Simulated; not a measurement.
## YSb: strain energy, fitted

YSb, Fm-3m, a = 6.117 Å. The structure is a COD entry; whether it is the stable form wasn't checked. The program: PBEsol, PAW, 420 eV, Γ-centred 12×12×10 mesh on 4 atoms, Gaussian smearing 0.10 eV; no spin polarisation. Series: equal strain along all axes, cell held, atoms fixed by symmetry; x is the strain in per cent. y is the free energy over the unstrained cell, V0 = 28.611 Å³/atom.

```tsv
x (%)	y (meV/atom)
-6.0	?
-4.0	95.00
-2.0	22.28
0.0	0.00
2.0	19.93
4.0	74.94
6.0	158.89
```

**Question.** Fit y = c2 x² + c3 x³ to the other rows, turn c2 into a modulus, and predict the missing energy.

**Answer.** Least squares on the rows shown. y = 5.3204 x² − 0.15195 x³. In eV per unit strain² c2 is 53.20; the stiffness is B for this strain (E = 9/2 B V0 ε², shape held): 2 × 53.20 × 160.2 / (9 × 28.611) = 66 GPa. At x = -6.0 the fit asked for gives 224.36 meV/atom. The run gave 227.79 meV/atom, so the fit is 3.43 meV/atom too low, 1.5 % of the span of the series, against an rms of 0.26 meV/atom on the fitted rows. The row lies outside the fitted range. With a term in x⁴ added, a fit to the same known rows predicts 226.57 meV/atom, so most of the miss is curvature that the known rows already hold.

Cost: 7 runs of about 1.7 core-minutes in all, on Intel Xeon 6975P-C (Granite Rapids) (shared hosts).